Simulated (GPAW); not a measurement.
# ScBi (Fm-3m) in GPAW: convergence with plane-wave cutoff (eV)

Aim: find how far plane-wave cutoff (eV) must go before the results for ScBi settle, at LDA. This setting moves, with any that are tied to it; all else stays.

Everything below comes from runs of GPAW 26.7.0. Logs are shortened: lines on timing, memory, paths and dates and some standing lists are left out, and cuts for length are marked. The log counts tension as positive stress, the text compression.

**1. The structure**

Symmetry: Fm-3m, No. 225, cubic system. Conventional cell: a = 6.024 Å, b = 6.024 Å, c = 6.024 Å, α = 90.00°, β = 90.00°, γ = 90.00°. Bi (site symmetry m-3m) is surrounded by 6 Sc at 3.01 Å. Sc (site symmetry m-3m) is surrounded by 6 Bi at 3.01 Å.

The cell comes from a database or a generator and needn't be the stable form of this composition.

**2. With plane-wave cutoff (eV) 200**

Input file run.py:

```python
from ase.dft.bandgap import bandgap
from ase.io import read, write
from ase.units import GPa
from gpaw import GPAW, PW

atoms = read('ScBi.xyz')

calc = GPAW(mode=PW(200),
            xc='LDA',
            kpts={'size': (8, 8, 8), 'gamma': True},
            occupations={'name': 'fermi-dirac', 'width': 0.05},
            nbands=24,
            convergence={'density': 1e-05, 'energy': 1e-05},
            maxiter=100,
            txt='gpaw.txt')
atoms.calc = calc
energy = atoms.get_potential_energy()
forces = atoms.get_forces()
stress = atoms.get_stress()
calc.write('gs.gpw')
write('result.traj', atoms)
print(f'Energy: {energy:.6f} eV')
print('Forces (eV/A):')
print(forces.round(4))
print('Stress (GPa):', (stress / GPa).round(3))
print('Fermi level:', round(calc.get_fermi_level(), 4), 'eV')
print(f'Gap: {bandgap(calc)[0]:.4f} eV, direct: {bandgap(calc, direct=True)[0]:.4f} eV')
```

Input file ScBi.xyz:

```xyz
2
Lattice="0.0000000000 3.0120973178 3.0120973178 3.0120973178 0.0000000000 3.0120973178 3.0120973178 3.0120973178 0.0000000000" Properties=species:S:1:pos:R:3 pbc="T T T"
Bi     0.0000000000      0.0000000000      0.0000000000
Sc     3.0120973178      3.0120973178      3.0120973178
```

Potentials or basis: the program's PAW data sets (release 1.2.1) made for this functional, pw.

On the command line:

```console
$ OMP_NUM_THREADS=1 python run.py
```

It took 5.8 s on 1 thread of Intel Xeon Platinum 8488C (Sapphire Rapids), shared host; peak memory 0.13 GiB.

What came out:

```
Free energy            : -9.9436 eV
Pressure               : -10.3 GPa
Band gap on the k mesh : none (metal or under the smearing width)
```

**3. With plane-wave cutoff (eV) 250**

Edit run.py of step 2 so:

```diff
@@ -7,3 +7,3 @@
 
-calc = GPAW(mode=PW(200),
+calc = GPAW(mode=PW(250),
             xc='LDA',
```

ScBi.xyz is that of step 2.

Potentials or basis: the program's PAW data sets (release 1.2.1) made for this functional, pw.

On the command line:

```console
$ OMP_NUM_THREADS=1 python run.py
```

Run time: 7.3 s. Hardware: 1 thread of Intel Xeon Platinum 8488C (Sapphire Rapids), shared host; peak memory 0.14 GiB.

Results:

* Free energy: -10.7726 eV
* Pressure: -13.3 GPa
* Band gap on the k mesh: none (metal or under the smearing width)

**4. With plane-wave cutoff (eV) 300**

Edit run.py of step 3 so:

```diff
@@ -7,3 +7,3 @@
 
-calc = GPAW(mode=PW(250),
+calc = GPAW(mode=PW(300),
             xc='LDA',
```

ScBi.xyz is that of step 3.

On the command line:

```console
$ OMP_NUM_THREADS=1 python run.py
```

Wall time 12 s (1 thread of Intel Xeon Platinum 8488C (Sapphire Rapids), shared host); peak memory 0.14 GiB.

What came out:

| Quantity | Value |
| --- | --- |
| Free energy | -11.5246 eV |
| Pressure | -11.5 GPa |
| Band gap on the k mesh | none (metal or under the smearing width) |

**5. With plane-wave cutoff (eV) 350**

Edit run.py of step 4 so:

```diff
@@ -7,3 +7,3 @@
 
-calc = GPAW(mode=PW(300),
+calc = GPAW(mode=PW(350),
             xc='LDA',
```

ScBi.xyz is that of step 4.

On the command line:

```console
$ OMP_NUM_THREADS=1 python run.py
```

It took 9.6 s on 1 thread of Intel Xeon Platinum 8488C (Sapphire Rapids), shared host; peak memory 0.15 GiB.

What came out:

```yaml
Free_energy: -11.9320 eV
Pressure: -7.9 GPa
Band_gap_on_the_k_mesh: none (metal or under the smearing width)
```

**6. With plane-wave cutoff (eV) 400**

Edit run.py of step 5 so:

```diff
@@ -7,3 +7,3 @@
 
-calc = GPAW(mode=PW(350),
+calc = GPAW(mode=PW(400),
             xc='LDA',
```

ScBi.xyz is that of step 5.

Potentials or basis: the program's PAW data sets (release 1.2.1) made for this functional, pw.

On the command line:

```console
$ OMP_NUM_THREADS=1 python run.py
```

Wall time 10 s (1 thread of Intel Xeon Platinum 8488C (Sapphire Rapids), shared host); peak memory 0.15 GiB.

What came out:

- Free energy: -12.0814 eV
- Pressure: -5.8 GPa
- Band gap on the k mesh: none (metal or under the smearing width)

**7. With plane-wave cutoff (eV) 500**

Edit run.py of step 6 so:

```diff
@@ -7,3 +7,3 @@
 
-calc = GPAW(mode=PW(400),
+calc = GPAW(mode=PW(500),
             xc='LDA',
```

ScBi.xyz is that of step 6.

On the command line:

```console
$ OMP_NUM_THREADS=1 python run.py
```

Run time: 18 s. Hardware: 1 thread of Intel Xeon Platinum 8488C (Sapphire Rapids), shared host; peak memory 0.17 GiB.

Results (log left out):

```
Free energy            : -12.1347 eV
Pressure               : -4.6 GPa
Band gap on the k mesh : none (metal or under the smearing width)
```

**8. With plane-wave cutoff (eV) 600**

Edit run.py of step 7 so:

```diff
@@ -7,3 +7,3 @@
 
-calc = GPAW(mode=PW(500),
+calc = GPAW(mode=PW(600),
             xc='LDA',
```

ScBi.xyz is that of step 7.

On the command line:

```console
$ OMP_NUM_THREADS=1 python run.py
```

It took 18 s on 1 thread of Intel Xeon Platinum 8488C (Sapphire Rapids), shared host; peak memory 0.18 GiB.

Results (log left out):

```yaml
Free_energy: -12.1392 eV
Pressure: -4.6 GPa
Band_gap_on_the_k_mesh: none (metal or under the smearing width)
```

**9. With plane-wave cutoff (eV) 800**

Edit run.py of step 8 so:

```diff
@@ -7,3 +7,3 @@
 
-calc = GPAW(mode=PW(600),
+calc = GPAW(mode=PW(800),
             xc='LDA',
```

ScBi.xyz is that of step 8.

Potentials or basis: the program's PAW data sets (release 1.2.1) made for this functional, pw.

On the command line:

```console
$ OMP_NUM_THREADS=1 python run.py
```

Wall time 28 s (1 thread of Intel Xeon Platinum 8488C (Sapphire Rapids), shared host); peak memory 0.21 GiB.

The run converged. Its results:

```yaml
Free_energy: -12.1422 eV
Pressure: -4.5 GPa
Band_gap_on_the_k_mesh: none (metal or under the smearing width)
```

**10. With plane-wave cutoff (eV) 1000**

Edit run.py of step 9 so:

```diff
@@ -7,3 +7,3 @@
 
-calc = GPAW(mode=PW(800),
+calc = GPAW(mode=PW(1000),
             xc='LDA',
```

ScBi.xyz is that of step 9.

Potentials or basis: the program's PAW data sets (release 1.2.1) made for this functional, pw.

On the command line:

```console
$ OMP_NUM_THREADS=1 python run.py
```

gpaw.txt:

```text
__  _  _
 | _ |_)|_||  |
 |__||  | ||/\| - 26.7.0

Input parameters:
  mode=PW(ecut=1000.0),
  convergence={'density': 1e-05, 'energy': 1e-05},
  kpts=MonkhorstPack(size=(8, 8, 8), gamma=True),
  maxiter=100,
  nbands=24,
  occupations=Occupations(name='fermi-dirac', width=0.05),
  xc=XC(name='LDA')

Diagonalizing LCAO Hamiltonian
Converting LCAO to pw mode

                Sc

       Bi

Atoms  # Å, Bohr magnetons
|   | symbol |        x |        y |        z |    initial magnetic moments |
|---|--------|----------|----------|----------|-----------------------------|
| 0 |     Bi | 0.000000 | 0.000000 | 0.000000 | ( 0.0000,  0.0000,  0.0000) |
| 1 |     Sc | 3.012097 | 3.012097 | 3.012097 | ( 0.0000,  0.0000,  0.0000) |

Unit cell  # Å
| periodic |        x |        y |        z |  lengths |    angles |
|----------|----------|----------|----------|----------|-----------|
|      yes | 0.000000 | 3.012097 | 3.012097 | 4.259749 | 60.000000 |
|      yes | 3.012097 | 0.000000 | 3.012097 | 4.259749 | 60.000000 |
|      yes | 3.012097 | 3.012097 | 0.000000 | 4.259749 | 60.000000 |

Number of symmetries: 48
Symmetry operations  # r_c * U_cc + t_c -> r_c
|    | kind |            matrix            |
|----|------|------------------------------|
|  0 |  σ   |  1, 0, 0,  1, 0,-1,  1,-1, 0 |
|  1 |  C2  |  1, 0, 0,  1,-1, 0,  1, 0,-1 |
|  2 |  E   |  1, 0, 0,  0, 1, 0,  0, 0, 1 |
|  3 |  σ   |  1, 0, 0,  0, 0, 1,  0, 1, 0 |
|  4 |  C4  |  1, 0,-1,  1, 0, 0,  1,-1, 0 |
|  5 |  S6  |  1, 0,-1,  1,-1, 0,  1, 0, 0 |
|  6 |  σ   |  1, 0,-1,  0, 1,-1,  0, 0,-1 |
|  7 |  C3  |  1, 0,-1,  0, 0,-1,  0, 1,-1 |
|  8 |  S6  |  1,-1, 0,  1, 0, 0,  1, 0,-1 |
|  9 |  C4  |  1,-1, 0,  1, 0,-1,  1, 0, 0 |
| 10 |  C3  |  1,-1, 0,  0,-1, 1,  0,-1, 0 |
| 11 |  σ   |  1,-1, 0,  0,-1, 0,  0,-1, 1 |
| 12 |  σ   |  0, 1, 0,  1, 0, 0,  0, 0, 1 |
| 13 |  C4  |  0, 1, 0,  0, 1,-1, -1, 1, 0 |
| 14 |  C3  |  0, 1, 0,  0, 0, 1,  1, 0, 0 |
| 15 |  S6  |  0, 1, 0, -1, 1, 0,  0, 1,-1 |
| 16 |  C2  |  0, 1,-1,  1, 0,-1,  0, 0,-1 |
| 17 |  σ   |  0, 1,-1,  0, 1, 0, -1, 1, 0 |
[... 138 lines left out ...]
  Maximum mixing coefficient: 0.75
  Old densities: 10
  SVD Regularization: 0.005
  Good broyden scale: 1.0
  Trust region scale: 1.0
  Backstep threshold: 4.0
  History deletion threshold: 6.0
  Fourier metric: weight=20.0, sigma=0.015

occupation numbers:
  Fermi-Dirac:
    width: 0.0500  # eV

poisson solver:
  ecut: 8000.0  # eV

xc functional:
  name: None

convergence criteria:
- Maximum integral of absolute [dens]ity change: 1e-05 electrons / valence electron
- Maximum [total energy] change in last 3 cyles: 1e-05 eV / valence electron
- Maximum integral of absolute [eigenst]ate change: 4e-08 eV^2 / valence electron
maximum number of iterations: 100

SCF iterations
|iter     | |      energy | eigst |  dens |
|---------|-|-------------|-------|-------|
|iter:   1| |  -12.254055 | +0.15 |       |
|iter:   2| |  -12.222470 | -2.11 | -1.38 |
|iter:   3| |  -12.131833 | -2.09 | -1.42 |
|iter:   4| |  -12.137313 | -3.36 | -1.88 |
|iter:   5| |  -12.139247 | -3.54 | -2.18 |
|iter:   6| |  -12.139740 | -4.30 | -2.77 |
|iter:   7| |  -12.139751 | -5.45 | -3.53 |
|iter:   8| |  -12.139754c| -6.69 | -4.28 |
|iter:   9| |  -12.139754c| -6.92 | -4.80 |
|iter:  10| |  -12.139754c| -8.25c| -5.63c|

Converged in 10 steps
Energy contributions relative to reference atoms: (reference = -605279.975887)

Energy contributions:
  Kinetic:          11.503319
  Coulomb:         -10.460346
  Zero:             -1.174233
  External:          0.000000
  Xc:              -12.005890
  Entropy:          -0.005207
  Spinorbit:         0.000000
  ----------------------------
  Free energy:     -12.142358
  Extrapolated:    -12.139754

dipole moment: (-23.506332, -23.506332, -23.506332)  # |e|*Ang

Fermi level: 6.531
Eigenvalues  # (at kpt = [0.000, 0.000, 0.000])
| band index |      eig [eV] | occ [0-2] |
|------------|---------------|-----------|
|          0 |       -43.177 |     2.000 |
|        ... |               |           |
|          2 |       -22.071 |     2.000 |
|          3 |       -22.071 |     2.000 |
|          4 |       -15.726 |     2.000 |
|          5 |       -15.726 |     2.000 |
|          6 |       -15.679 |     2.000 |
|          7 |       -15.679 |     2.000 |
[... 8 lines left out ...]
|         16 |         7.707 |     0.000 |
|         17 |         7.707 |     0.000 |
|        ... |               |           |
|         23 |        16.388 |     0.000 |

No gap
No difference between direct/indirect transitions

Forces  # eV/Ang
|        x |       y |       z |
|----------|---------|---------|
|  0.00000 | 0.00000 | 0.00000 |  # Bi   0
| -0.00000 | 0.00000 | 0.00000 |  # Sc   1

Stress tensor  # eV/Ang^3
|         x |         y |         z |
|-----------|-----------|-----------|
|  0.028322 | -0.000000 | -0.000000 |
| -0.000000 |  0.028322 |  0.000000 |
| -0.000000 |  0.000000 |  0.028322 |

# Writing to gs.gpw (mode='')
```

stdout:

```text
Energy: -12.139754 eV
Forces (eV/A):
[[ 0.  0.  0.]
 [-0.  0.  0.]]
Stress (GPa): [ 4.538  4.538  4.538  0.    -0.    -0.   ]
Fermi level: 6.5315 eV
Gap: 0.0000 eV, direct: 0.0000 eV
```

It took 34 s on 1 thread of Intel Xeon Platinum 8488C (Sapphire Rapids), shared host; peak memory 0.24 GiB.

What came out:

```yaml
Free_energy: -12.1424 eV
Pressure: -4.5 GPa
Band_gap_on_the_k_mesh: none (metal or under the smearing width)
```

**11. Summary**

```
plane-wave cutoff (eV)  energy less the tightest run, at zero smearing (meV/atom)  pressure (GPa)  SCF cycles  CPU time (s)  peak memory (GiB)
                   200                                                    1099.34          -10.29           9           5.8               0.13
                   250                                                     684.86          -13.30           9           7.3               0.14
                   300                                                     308.88          -11.50          10            12               0.14
                   350                                                     105.19           -7.93          10           9.6               0.15
                   400                                                      30.49           -5.76          10            10               0.15
                   500                                                       3.83           -4.63          10            18               0.17
                   600                                                       1.59           -4.57          10            18               0.18
                   800                                                       0.09           -4.54          10            28               0.21
                  1000                                                       0.00           -4.54          10            34               0.24
```

Against the tightest run, the energy stays within 1 meV/atom from 800 on; the pressure stays within 0.1 GPa from 500 on. The tightest run that finished is the yardstick and may itself not be fully converged.

Caveats: spin-orbit coupling is left out, which moves the levels of the heavy elements.
